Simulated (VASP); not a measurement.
The system is CaFe2As2.

```
As Fe Ca
1.0
     0.00000    2.74760    5.90119
     2.74400    0.00000    5.90119
     2.74400    2.74760    0.00000
As Fe Ca
2 2 1
Direct
  0.12376 0.12376 0.87624
  0.87624 0.87624 0.12376
  0.75000 0.75000 0.75000
  0.25000 0.25000 0.25000
  0.50000 0.50000 0.50000
```

The cell is a database's computed one.

- Program: VASP 6.6.1
- Task: single point
- Functional: PBE
- Potentials or basis: VASP PAW PBE potentials, release 64 (As, Fe, Ca_sv)
- Cutoff: 520 eV
- k mesh: 7 × 7 × 7
- Occupations: fermi-dirac, width 0.05 eV
- Spin: collinear spin, ferromagnetic start
- Starting moments: [0.0, 0.0, 3.0, 3.0, 0.0] μB

On this cell: pressure -1.1 GPa; largest force 0.342 eV/Å; net moment 4.86 μB per cell; site moments As -0.03; Fe +2.39; Ca +0.03 μB; band gap on the k mesh none (metal or under the smearing width).

The same run follows on a disturbed copy (atoms moved at random, drawn with an rms of 0.05 Å):

```
As Fe Ca
1.0
     0.00000    2.74760    5.90119
     2.74400    0.00000    5.90119
     2.74400    2.74760    0.00000
As Fe Ca
2 2 1
Direct
  0.11854 0.13004 0.88113
  0.87613 0.86583 0.12755
  0.74290 0.76619 0.76469
  0.25423 0.24187 0.25186
  0.49233 0.50155 0.49986
```

Task: What does the disturbed cell give?

Result: The energy (extrapolated to zero smearing) moves by +8.0 meV/atom; pressure -0.3 GPa; largest force 0.897 eV/Å; net moment 4.68 μB per cell; site moments As -0.03, -0.04; Fe +2.30, +2.31; Ca +0.03 μB; band gap on the k mesh none (metal or under the smearing width).

Forces on the atoms (eV/Å):
```
As  -0.017 -0.179  0.323
As   0.387  0.405  0.237
Fe  -0.482 -0.377 -0.655
Fe   0.104  0.080  0.004
Ca   0.008  0.072  0.091
```

Stress tensor (GPa, compression positive):
```
-0.05  1.05  0.84
 1.05 -0.14  1.21
 0.84  1.21 -0.82
```

Caveats: only a ferromagnetic start was run, and an antiferromagnetic order may lie lower in energy.

Of two timed runs behind this (PBE single point; inputs of 5 atoms), the shorter took 7.4 min of wall time and the longer 22 min, on one MPI rank of Intel Xeon Platinum 8259CL (Skylake/Cascade Lake). Launch command: `mpirun -np 1 vasp_std > vasp.out`. The hosts were shared with other jobs.
